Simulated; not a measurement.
# All-electron card of YPb$_{3}$

```
Y Pb
1.0
     4.82300    0.00000    0.00000
     0.00000    4.82300    0.00000
     0.00000    0.00000    4.82300
Y Pb
1 3
Direct
  0.00000 0.00000 0.00000
  0.00000 0.50000 0.50000
  0.50000 0.00000 0.50000
  0.50000 0.50000 0.00000
```

Atoms are numbered in the order listed.

The cell is COD entry 1523308, as deposited and not checked against the literature; nothing was relaxed.

Spin polarisation is left out, and whether a magnetic state lies lower isn't shown here.

No spin–orbit coupling, which matters for the heavy atoms here.

Methods: DFT, PBE, all-electron LAPW, scalar-relativistic; DFT, PBE, PAW with the program's default frozen-core files, scalar-relativistic.

For LAPW: a Γ-centred 8×8×8 k mesh, Fermi–Dirac smearing of 0.08 eV, basis error target 0.5 meV/atom, no spin polarisation. PAW takes a cutoff of 420 eV at this cell. The runs share mesh, smearing and spin set-up. Values come from LAPW unless marked.

| Property | Result |
| --- | --- |
| Löwdin charges (with 0.08 e of the cell spilling out of the atomic basis, so their sizes and signs hang on that basis) | Y1 0.48, Pb2 -0.13 e |
| Volume per atom | 28.05 Å³ |

Problem. Give the computed value. Band gap.

Solution. none: with an odd electron count and no spin polarisation the bands can't all be full, a metal in this set-up (spin order or a larger cell could open a gap).

Problem. Give the computed value. Density of states at the Fermi level (0.2 eV bin).

Solution. 2.47 states/eV per cell.

Problem. Predict this quantity. Pressure at this cell.

Solution. 2.58 GPa.

Problem. Predict this quantity. Bader charges (from the PAW run).

Solution. Y1 +1.41, Pb2 -0.47 e.

Of two timed runs behind this (inputs of 4 atoms), the shorter took 23 s of wall time and the longer 2 min, on one thread (processor not recorded). The program was a development build.
